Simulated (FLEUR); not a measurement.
# AlP (F-43m) in FLEUR: further runs

One crystal, AlP, is run at these levels: PBEsol; tasks: band structure, equation of state.

Program: FLEUR MaX-R8.1 (later development tree). These are calculated values, not measurements. Logs are shortened: lines on timing, memory, paths and dates and some standing lists are left out, and cuts for length are marked.

**Experimental background.**

From a printed reference work, data compilation, for a bulk crystal of AlP at 4.2 K: band gap 2.505 eV (indirect).

How close the calculation comes is told below.

### 1 The crystal as given

Symmetry: F-43m, No. 216, cubic system. The conventional cell has a = 5.451 Å, b = 5.451 Å, c = 5.451 Å, α = 90.00°, β = 90.00°, γ = 90.00°. P (site symmetry -43m) is surrounded by 4 Al at 2.36 Å. Around Al (site symmetry -43m) lie 4 P at 2.36 Å.

### 2 Band structure, PBEsol

The input, inp.xml:

```xml
<?xml version="1.0" encoding="UTF-8" standalone="no"?>
<fleurInput fleurInputVersion="0.39">
   <comment>
      AlP                                                                                                 
   </comment>
   <calculationSetup>
      <cutoffs Kmax="4.73" Gmax="14.7" GmaxXC="14.7" numbands="0"/>
      <scfLoop itmax="60" minDistance="0.00001" maxIterBroyd="15" imix="Anderson" alpha="0.05" precondParam="0.0" spinf="2.0" sdNocoIR="T"/>
      <coreElectrons ctail="T" frcor="F" kcrel="0" coretail_lmax="0"/>
      <xcFunctional name="PBEs" relativisticCorrections="F"/>
      <magnetism jspins="1"/>
      <soc l_soc="F" theta="0.0" phi="0.0" spav="F"/>
      <expertModes spex="0" secvar="F"/>
      <geometryOptimization l_f="F" forcealpha="1.0" forcemix="BFGS" epsdisp="0.00001" epsforce="0.00001"/>
      <ldaU l_linMix="F" mixParam="0.05" spinf="1.0"/>
   </calculationSetup>
   <cell>
      <bzIntegration valenceElectrons="22.0" mode="hist" fermiSmearingEnergy="0.00183747">
         <kPointListSelection listName="default-1"/>
         <!-- k-points included here -->
         <xi:include xmlns:xi="http://www.w3.org/2001/XInclude" href="kpts.xml"> </xi:include>
      </bzIntegration>
      <!-- symmetry operations included here -->
      <xi:include xmlns:xi="http://www.w3.org/2001/XInclude" href="sym.xml"> </xi:include>
      <bulkLattice scale="1.0">
[... 30 lines left out ...]
            <stateOccupation state="(3p3/2)" spinUp="0.333333" spinDown="0.333333"/>
         </electronConfig>
         <energyParameters s="3" p="3" d="3" f="4"/>
         <lo type="SCLO" l="0" n="2" eDeriv="0"/>
         <lo type="SCLO" l="1" n="2" eDeriv="0"/>
         <lo type="SCLO" l="2" n="3" eDeriv="2"/>
         <lo type="SCLO" l="3" n="4" eDeriv="2"/>
      </species>
   </atomSpecies>
   <atomGroups>
      <atomGroup species="Phosphorous (P)">
         <relPos label="                   1">-1.000/4.000 -1.000/4.000 -1.000/4.000</relPos>
         <force calculate="T" relaxXYZ="TTT"/>
      </atomGroup>
      <atomGroup species="Aluminum (Al)">
         <relPos label="                   2">.0000000000 .0000000000 .0000000000</relPos>
         <force calculate="T" relaxXYZ="TTT"/>
      </atomGroup>
   </atomGroups>
   <output dos="F" band="F" slice="F">
      <checks vchk="F" cdinf="F"/>
      <bandDOS minEnergy="-.5*Htr" maxEnergy="0.5*Htr" sigma="0.015" storeEVData="T"/>
      <vacuumDOS vacdos="F" integ="F" star="F" nstars="0" locx1="0.0" locy1="0.0" locx2="0.0" locy2="0.0" nstm="0" tworkf="0.0"/>
      <unfoldingBand unfoldBand="F" supercellX="1" supercellY="1" supercellZ="1"/>
      <plotting iplot="0" polar="F">
         <plot TwoD="T" vec1="  1.0  0.0  0.0" vec2="  0.0  1.0  0.0" vec3="  0.0  0.0  1.0" zero="  0.0  0.0  0.0" file="plot"/>
      </plotting>
      <chargeDensitySlicing numkpt="0" minEigenval="0.0" maxEigenval="0.0" nnne="0" pallst="F"/>
      <specialOutput eonly="F"/>
      <moessbauerParams electricFieldGradient="T" isomerShift="T" coreHyperfine="T" valenceHyperfine="T"/>
      <magneticCircularDichroism mcd="F" energyLo="-10.0" energyUp="0.0"/>
   </output>
  <!-- We include the file relax.xml here to enable relaxations (see documentation) -->
  <xi:include xmlns:xi="http://www.w3.org/2001/XInclude" href="relax.xml"> <xi:fallback/> </xi:include>
</fleurInput>
```

The input, crystal.txt:

```
AlP
&input cartesian=F /
0.0000000000  2.7255000000  2.7255000000
2.7255000000  0.0000000000  2.7255000000
2.7255000000  2.7255000000  0.0000000000
1.8897261246
1.0 1.0 1.0

2
15 0.7500000000  0.7500000000  0.7500000000
13 0.0000000000  0.0000000000  0.0000000000

&kpt div1=8 div2=8 div3=8 gamma=T /
```

The input, inp.xml (bands):

```
<?xml version="1.0" encoding="UTF-8" standalone="no"?>
<fleurInput fleurInputVersion="0.39">
   <comment>
      AlP                                                                                                 
   </comment>
   <calculationSetup>
      <cutoffs Kmax="4.73" Gmax="14.7" GmaxXC="14.7" numbands="0"/>
      <scfLoop itmax="60" minDistance="0.00001" maxIterBroyd="15" imix="Anderson" alpha="0.05" precondParam="0.0" spinf="2.0" sdNocoIR="T"/>
      <coreElectrons ctail="T" frcor="F" kcrel="0" coretail_lmax="0"/>
      <xcFunctional name="PBEs" relativisticCorrections="F"/>
      <magnetism jspins="1"/>
      <soc l_soc="F" theta="0.0" phi="0.0" spav="F"/>
      <expertModes spex="0" secvar="F"/>
      <geometryOptimization l_f="F" forcealpha="1.0" forcemix="BFGS" epsdisp="0.00001" epsforce="0.00001"/>
      <ldaU l_linMix="F" mixParam="0.05" spinf="1.0"/>
   </calculationSetup>
   <cell>
      <bzIntegration valenceElectrons="22.0" mode="hist" fermiSmearingEnergy="0.00183747">
         <kPointListSelection listName="path-1"/>
         <!-- k-points included here -->
         <xi:include xmlns:xi="http://www.w3.org/2001/XInclude" href="kpts.xml"> </xi:include>
      </bzIntegration>
      <!-- symmetry operations included here -->
      <xi:include xmlns:xi="http://www.w3.org/2001/XInclude" href="sym.xml"> </xi:include>
      <bulkLattice scale="1.0">
         <bravaisMatrix>
[... 30 lines left out ...]
         </electronConfig>
         <energyParameters s="3" p="3" d="3" f="4"/>
         <lo type="SCLO" l="0" n="2" eDeriv="0"/>
         <lo type="SCLO" l="1" n="2" eDeriv="0"/>
         <lo type="SCLO" l="2" n="3" eDeriv="2"/>
         <lo type="SCLO" l="3" n="4" eDeriv="2"/>
      </species>
   </atomSpecies>
   <atomGroups>
      <atomGroup species="Phosphorous (P)">
         <relPos label="                   1">-1.000/4.000 -1.000/4.000 -1.000/4.000</relPos>
         <force calculate="T" relaxXYZ="TTT"/>
      </atomGroup>
      <atomGroup species="Aluminum (Al)">
         <relPos label="                   2">.0000000000 .0000000000 .0000000000</relPos>
         <force calculate="T" relaxXYZ="TTT"/>
      </atomGroup>
   </atomGroups>
   <output dos="F" band="T" slice="F">
      <checks vchk="F" cdinf="F"/>
      <bandDOS minEnergy="-.5*Htr" maxEnergy="0.5*Htr" sigma="0.015" storeEVData="T"/>
      <vacuumDOS vacdos="F" integ="F" star="F" nstars="0" locx1="0.0" locy1="0.0" locx2="0.0" locy2="0.0" nstm="0" tworkf="0.0"/>
      <unfoldingBand unfoldBand="F" supercellX="1" supercellY="1" supercellZ="1"/>
      <plotting iplot="0" polar="F">
         <plot TwoD="T" vec1="  1.0  0.0  0.0" vec2="  0.0  1.0  0.0" vec3="  0.0  0.0  1.0" zero="  0.0  0.0  0.0" file="plot"/>
      </plotting>
      <chargeDensitySlicing numkpt="0" minEigenval="0.0" maxEigenval="0.0" nnne="0" pallst="F"/>
      <specialOutput eonly="F"/>
      <moessbauerParams electricFieldGradient="T" isomerShift="T" coreHyperfine="T" valenceHyperfine="T"/>
      <magneticCircularDichroism mcd="F" energyLo="-10.0" energyUp="0.0"/>
   </output>
  <!-- We include the file relax.xml here to enable relaxations (see documentation) -->
  <xi:include xmlns:xi="http://www.w3.org/2001/XInclude" href="relax.xml"> <xi:fallback/> </xi:include>
</fleurInput>
```

Potentials or basis: all-electron, FLAPW.

Command:

```sh
inpgen -f crystal.txt -profile fastHighL
# inp.xml edited to the form shown
fleur_MPI
fleur_MPI   # second run, on inp.xml (bands)
```

Log:

```text
Welcome to FLEUR        (www.flapw.de)
      MaX-Release 8.1          (www.max-centre.eu)

 ========== k-point set info ==========
 Selected k-point list: default-1
 k-point list type: mesh
 8 x 8 x 8
 Number of k points: 29

 ------------Calculation Setup---------------------------
 Number of MPI-tasks      :            1
 Number of PE/node        :            1
 Number of OMP-threads    :            1
 Most efficient MPI parallelization for:
           1          29
 Additional eigenvalue parallelization possible
 Number of basis functions:          587
 Approximate size of matrices (H+S) per k-point:         0.010 GB
 --------------------------------------------------------
 Iteration:     1   Distance:       8.16484857 me/bohr^3
 Iteration:     2   Distance:       7.56489019 me/bohr^3
 Iteration:     3   Distance:       3.21201901 me/bohr^3
 Iteration:     4   Distance:       0.84765375 me/bohr^3
 Iteration:     5   Distance:       0.48403913 me/bohr^3
 Iteration:     6   Distance:       0.06915153 me/bohr^3
 Iteration:     7   Distance:       0.06847558 me/bohr^3
 Iteration:     8   Distance:       0.01193241 me/bohr^3
 Iteration:     9   Distance:       0.00442234 me/bohr^3
 Iteration:    10   Distance:       0.00206825 me/bohr^3
 Iteration:    11   Distance:       0.00014101 me/bohr^3
 Iteration:    12   Distance:       0.00015588 me/bohr^3
 Iteration:    13   Distance:       0.00001119 me/bohr^3
 Iteration:    14   Distance:       0.00000112 me/bohr^3

 ********************************************************************
 Run finished successfully
 Stop message:
   all done
 ********************************************************************
```

output (bands):

```text
Welcome to FLEUR        (www.flapw.de)
      MaX-Release 8.1          (www.max-centre.eu)

 ========== k-point set info ==========
 Selected k-point list: path-1
 k-point list type: path
 Number of k points: 60

 ------------Calculation Setup---------------------------
 Number of MPI-tasks      :            1
 Number of PE/node        :            1
 Number of OMP-threads    :            1
 Most efficient MPI parallelization for:
           1           2           3           4           5           6          10          12          15          20          30          60
 Additional eigenvalue parallelization possible
 Number of basis functions:          587
 Approximate size of matrices (H+S) per k-point:         0.010 GB
 --------------------------------------------------------
 Fermi energy correction for insulators:
 No automatic correction of the Fermi energy has been performed.

 Note: Band structure data (together with different weights) is also stored in the banddos.hdf file.
       A convenient way of extracting and plotting the data from that file is by making use of the

 ********************************************************************
 Run finished successfully
 Stop message:
   Charge density postprocessing done.
 ********************************************************************
```

out.xml (last iteration):

```text
<iteration numberForCurrentRun="   14" overallNumber="   14">
         <energyParameters units="Htr">
            <atomicEP atomType="1" spin="1" branch="3s" branchLowest="-5.94" branchHighest="0.85" value="-0.2250251056"/>
            <atomicEP atomType="1" spin="1" branch="3p" branchLowest="-4.13" branchHighest="1.37" value="0.0031266909"/>
            <atomicEP atomType="1" spin="1" branch="3d" branchLowest="-9.99" branchHighest="1.90" value="0.2191494191"/>
            <atomicEP atomType="1" spin="1" branch="4f" branchLowest="-9.99" branchHighest="4.28" value="0.3878317655"/>
            <loAtomicEP atomType="1" spin="1" branch="2p" branchLowest="-9.99" branchHighest="-4.13" value="-4.1293396761"/>
            <loAtomicEP atomType="1" spin="1" branch="3s" branchLowest="-5.94" branchHighest="0.85" value="-0.2250251056"/>
            <loAtomicEP atomType="1" spin="1" branch="3d" branchLowest="-9.99" branchHighest="1.90" value="0.2191483393"/>
            <loAtomicEP atomType="1" spin="1" branch="4f" branchLowest="-9.99" branchHighest="4.28" value="0.3878358714"/>
            <atomicEP atomType="2" spin="1" branch="3s" branchLowest="-3.57" branchHighest="1.68" value="-0.0665736602"/>
            <atomicEP atomType="2" spin="1" branch="3p" branchLowest="-2.15" branchHighest="2.10" value="0.0789716533"/>
            <atomicEP atomType="2" spin="1" branch="3d" branchLowest="-9.99" branchHighest="2.28" value="0.2498266434"/>
            <atomicEP atomType="2" spin="1" branch="4f" branchLowest="-9.99" branchHighest="4.54" value="0.4148146285"/>
            <loAtomicEP atomType="2" spin="1" branch="2s" branchLowest="-55.01" branchHighest="-3.57" value="-3.5739484476"/>
            <loAtomicEP atomType="2" spin="1" branch="2p" branchLowest="-9.99" branchHighest="-2.15" value="-2.1657655888"/>
            <loAtomicEP atomType="2" spin="1" branch="3d" branchLowest="-9.99" branchHighest="2.28" value="0.2498266963"/>
            <loAtomicEP atomType="2" spin="1" branch="4f" branchLowest="-9.99" branchHighest="4.54" value="0.4148186096"/>
         </energyParameters>
         <eigenvalues>
            <eigenvaluesAt spin="1" ikpt="1" k_x="0.00000000" k_y="0.00000000" k_z="0.00000000">
                      -4.1292341753       -4.1292341753       -4.1292341753       -3.5739294888       -2.1656536813
                      -2.1656536813       -2.1656536813       -0.2478530538        0.1768122242        0.1768122242
                       0.1768122242        0.2957304436        0.3425583970        0.3425583970        0.3425583970
                       0.4994539241        0.4994539241        0.5494741882
            </eigenvaluesAt>
            <eigenvaluesAt spin="1" ikpt="2" k_x="0.00000000" k_y="0.00000000" k_z="0.12500000">
                      -4.1292339193       -4.1292339193       -4.1292338693       -3.5739291897       -2.1656547784
                      -2.1656532025       -2.1656532025       -0.2414377628        0.1311093376        0.1712806027
                       0.1712806027        0.3110321759        0.3530721990        0.3530721990        0.3619894193
                       0.4808812505        0.4808812505        0.5727060149
            </eigenvaluesAt>
            <eigenvaluesAt spin="1" ikpt="3" k_x="0.00000000" k_y="0.00000000" k_z="0.25000000">
                      -4.1292338034       -4.1292337458       -4.1292337458       -3.5739286361       -2.1656595922
                      -2.1656533896       -2.1656533896       -0.2233552065        0.0586493114        0.1603427748
[... 22 lines left out ...]
            <state n="1" l="0" j="0.5" energy="-75.9955305720" weight="1.0000000000"/>
            <state n="2" l="0" j="0.5" energy="-5.9398411364" weight="1.0000000000"/>
         </coreStates>
         <coreStates atomType="     2" atomicNumber=" 13" spin="1" kinEnergy="    158.8670372295" eigValSum="   -110.0289516242" lostElectrons=" 0.000000">
            <state n="1" l="0" j="0.5" energy="-55.0144758121" weight="1.0000000000"/>
         </coreStates>
         <allElectronCharges>
            <spinDependentCharge spin="1" total="28.0000000" interstitial="3.8979143" mtSpheres="24.1020857"/>
            <totalCharge value="27.9999999968"/>
         </allElectronCharges>
         <moessbauerParams unitsHFF="kG" unitsIS="e/bohr^3" unitsEFG="Htr/bohr^2">
            <coreIsomerShift atomType="1" isTotal="2368.29080">
               <shell n="1" l="0" isomerShift="2205.92292"/>
               <shell n="2" l="0" isomerShift="162.36788"/>
            </coreIsomerShift>
            <coreIsomerShift atomType="2" isTotal="1397.30529">
               <shell n="1" l="0" isomerShift="1397.30529"/>
            </coreIsomerShift>
            <isomerShift atomType="1" nucleusRadius="0.0000742" averageDensity="2380.52061"/>
            <isomerShift atomType="2" nucleusRadius="0.0000708" averageDensity="1495.69845"/>
            <electricFieldGradient atomType="1" VXX="0.00000" VYY="0.00000" VZZ="0.00000" asymParam="0.00000">
            </electricFieldGradient>
            <electricFieldGradient atomType="2" VXX="0.00000" VYY="0.00000" VZZ="0.00000" asymParam="0.00000">
            </electricFieldGradient>
         </moessbauerParams>
         <totalEnergy                                    value="     -583.9131175080" units="Htr">
            <sumOfEigenvalues                            value="     -318.7186174691">
               <coreElectrons value="-273.8996950410"/>
               <valenceElectrons value="-44.8189224281"/>
            </sumOfEigenvalues>
            <densityCoulombPotentialIntegral value="-850.9616047818"/>
            <densityEffectivePotentialIntegral value="-904.1525955578"/>
            <chargeDenXCDenIntegral value="-40.7693947673"/>
            <FockExchangeEnergyValence value="0.0000000000"/>
            <FockExchangeEnergyCore value="0.0000000000"/>
            <atomTypeDependentContributions atomType="1">
               <electronNucleiInteractionDifferentMTs value="403.0679788943"/>
               <MadelungTerm value="-7.6393858496"/>
            </atomTypeDependentContributions>
            <atomTypeDependentContributions atomType="2">
               <electronNucleiInteractionDifferentMTs value="285.9689739418"/>
               <MadelungTerm value="-6.4205597528"/>
            </atomTypeDependentContributions>
            <tkbTimesEntropy value="0.0000000000"/>
            <freeEnergy value="-583.9131175080"/>
            <extrapolationTo0K value="-583.9131175080"/>
         </totalEnergy>
         <densityConvergence units="me/bohr^3">
            <chargeDensity spin="1" distance="0.0000011162"/>
         </densityConvergence>
      </iteration>
```

It took 70 s on 1 thread of Arm Neoverse V2, shared host; peak memory 0.06 GiB.

What came out:

| Quantity | Value |
| --- | --- |
| Free energy | -15889.0854 eV |
| Band gap on the k mesh | 1.43 eV, indirect (least direct gap 3.24 eV) |
| Band gap along the path | 1.43 eV, indirect (least direct gap 3.24 eV) |
| Valence electrons inside the program's atomic spheres | P 9.07; Al 9.03 (radii P 2.07, Al 2.07 bohr) |

Levels at the corners of the path, in eV from the valence-band top:
```csv
point,band 8,band 9,band 10,band 11,band 12,band 13,band 14,band 15,band 16
Γ,-11.56,0.00,0.00,0.00,3.24,4.51,4.51,4.51,8.78
X,-9.17,-5.36,-2.13,-2.13,1.43,2.37,11.04,11.04,12.01
W,-9.12,-4.95,-3.24,-2.88,4.22,5.93,6.04,6.31,11.25
K,-9.20,-5.06,-3.49,-1.76,2.31,5.04,8.42,8.70,9.31
Γ,-11.56,0.00,0.00,0.00,3.24,4.51,4.51,4.51,8.78
L,-9.85,-5.60,-0.77,-0.77,2.75,4.74,4.74,8.10,11.46
U,-9.20,-5.06,-3.49,-1.76,2.31,5.04,8.42,8.70,9.31
W,-9.12,-4.95,-3.24,-2.88,4.22,5.93,6.04,6.31,11.25
L,-9.85,-5.60,-0.77,-0.77,2.75,4.74,4.74,8.10,11.46
K,-9.20,-5.06,-3.49,-1.76,2.31,5.04,8.42,8.70,9.31
U,-9.20,-5.06,-3.49,-1.76,2.31,5.04,8.42,8.70,9.31
X,-9.17,-5.36,-2.13,-2.13,1.43,2.37,11.04,11.04,12.01
```

Core levels (eV from the Fermi level):
```tsv
atom	levels
1 P	1s1/2 -2072.8, 2s1/2 -166.4
2 Al	1s1/2 -1501.8
```

### 3 Equation of state, PBEsol, 19.03 Å³/atom (volume scaled by 0.94)

Changes to inp.xml since step 2:

```diff
@@ -6,3 +6,3 @@
    <calculationSetup>
-      <cutoffs Kmax="4.73" Gmax="14.7" GmaxXC="14.7" numbands="0"/>
+      <cutoffs Kmax="4.9" Gmax="15.2" GmaxXC="15.2" numbands="0"/>
       <scfLoop itmax="60" minDistance="0.00001" maxIterBroyd="15" imix="Anderson" alpha="0.05" precondParam="0.0" spinf="2.0" sdNocoIR="T"/>
@@ -24,3 +24,3 @@
       <xi:include xmlns:xi="http://www.w3.org/2001/XInclude" href="sym.xml"> </xi:include>
-      <bulkLattice scale="1.0">
+      <bulkLattice scale="0.9795861087">
          <bravaisMatrix>
@@ -34,3 +34,3 @@
       <species name="Phosphorous (P)" element="P" atomicNumber="15">
-         <mtSphere radius="2.07" gridPoints="685" logIncrement="0.017"/>
+         <mtSphere radius="2.0" gridPoints="685" logIncrement="0.017"/>
          <atomicCutoffs lmax="8" lnonsphr="6"/>
@@ -49,3 +49,3 @@
       <species name="Aluminum (Al)" element="Al" atomicNumber="13">
-         <mtSphere radius="2.07" gridPoints="685" logIncrement="0.017"/>
+         <mtSphere radius="2.0" gridPoints="685" logIncrement="0.017"/>
          <atomicCutoffs lmax="8" lnonsphr="6"/>
```

Potentials or basis: all-electron, FLAPW.

Command:

```sh
inpgen -f crystal.txt -profile fastHighL
# inp.xml edited to the form shown
fleur_MPI
```

Wall time 68 s (1 thread of Arm Neoverse V2, shared host); peak memory 0.08 GiB.

It converged, with:

```yaml
Free_energy: -15889.0262 eV
Band_gap_on_the_k_mesh: 1.30 eV, indirect (least direct gap 3.57 eV)
Valence_electrons_inside_the_program's_atomic_spheres: P 8.90; Al 8.96 (radii P 2.0, Al 2.0 bohr)
```

### 4 Equation of state, PBEsol, 19.44 Å³/atom (volume scaled by 0.96)

Changes to inp.xml since step 3:

```diff
@@ -24,3 +24,3 @@
       <xi:include xmlns:xi="http://www.w3.org/2001/XInclude" href="sym.xml"> </xi:include>
-      <bulkLattice scale="0.9795861087">
+      <bulkLattice scale="0.9864848297">
          <bravaisMatrix>
```

Command:

```sh
inpgen -f crystal.txt -profile fastHighL
# inp.xml edited to the form shown
fleur_MPI
```

Run time: 71 s. Hardware: 1 thread of Arm Neoverse V2, shared host; peak memory 0.08 GiB.

Results (log left out):

```yaml
Free_energy: -15889.0568 eV
Band_gap_on_the_k_mesh: 1.35 eV, indirect (least direct gap 3.57 eV)
Valence_electrons_inside_the_program's_atomic_spheres: P 8.88; Al 8.94 (radii P 2.0, Al 2.0 bohr)
```

(Continued in part 2 of 2.)
